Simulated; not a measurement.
The calculation used DFT PBE, scalar-relativistic, plane waves, PAW. Settings: cutoff 420 eV, Γ-centred meshes spaced at most about 0.3 Å⁻¹, and about 0.25 Å⁻¹ or finer for metals (2π included), Gaussian smearing. No spin polarisation.

Temperature and zero-point effects are left out.

Two relaxed structures of YbB6:

1.

```cif
data_structure
_symmetry_space_group_name_H-M 'Im-3m'
_symmetry_Int_Tables_number 229
_cell_length_a 5.0032
_cell_length_b 5.0032
_cell_length_c 5.0032
_cell_angle_alpha 90.000
_cell_angle_beta 90.000
_cell_angle_gamma 90.000
_cell_volume 125.24
loop_
_atom_site_label
_atom_site_type_symbol
_atom_site_symmetry_multiplicity
_atom_site_Wyckoff_symbol
_atom_site_fract_x
_atom_site_fract_y
_atom_site_fract_z
_atom_site_occupancy
Yb1 Yb 2 a 0.00000 0.00000 0.00000 1
B1 B 12 d 0.25000 0.00000 0.50000 1
```

2.

```cif
data_structure
_symmetry_space_group_name_H-M 'Imm2'
_symmetry_Int_Tables_number 44
_cell_length_a 3.2613
_cell_length_b 7.5797
_cell_length_c 5.0135
_cell_angle_alpha 90.000
_cell_angle_beta 90.000
_cell_angle_gamma 90.000
_cell_volume 123.93
loop_
_atom_site_label
_atom_site_type_symbol
_atom_site_symmetry_multiplicity
_atom_site_Wyckoff_symbol
_atom_site_fract_x
_atom_site_fract_y
_atom_site_fract_z
_atom_site_occupancy
Yb1 Yb 2 a 0.50000 0.50000 0.20432 1
B1 B 4 d 0.50000 0.18830 0.03082 1
B2 B 4 d 0.00000 0.79052 0.20418 1
B3 B 4 c 0.75553 0.50000 0.71420 1
```

Question: Which is lower in energy, and by how much?

Answer: Cell 2 is lower, by 117 meV/atom. Cell 1 has space group Im-3m (No. 229), 8.9 Å³/atom and no gap on its mesh; cell 2 has space group Imm2 (No. 44), 8.9 Å³/atom and no gap. Counting B atoms around Yb (those within 1.25 times the shortest such distance or 1.15 times the sum of covalent radii), cell 1 has Yb 24 and cell 2 has Yb 18. Cell 1 and cell 2 both hold B–B bonds in all directions. In cell 1, Yb is surrounded by 24 B at 2.80 Å; around B lie 4 B at 1.77 Å, 2 B at 2.50 Å and 4 Yb at 2.80 Å. In cell 2, Yb is surrounded by 14 B at 2.52–2.74 Å and 4 B at 2.97 Å; around B on its first site lie 5 B at 1.81–1.88 Å, 1 Yb at 2.52 Å and 2 Yb at 2.72 Å; B on its second site has 5 B at 1.79–1.85 Å, 2 Yb at 2.74 Å, 2 B at 2.90 Å, 2 Yb at 2.97 Å and 4 B at 3.05 Å; 1 more site not described. Both come from invented guesses. The lowest form computed isn't among them: it has space group Pm-3m (No. 221), 10.0 Å³/atom, is reached from a cell as deposited in COD and lies 0.35 eV/atom below the best shown.

The 4f shell of Yb is treated without a Hubbard U. Cells relaxed within their symmetry can be saddle points. Some structure types and database cells were kept out of the candidates from the start, so a known form may be missing.
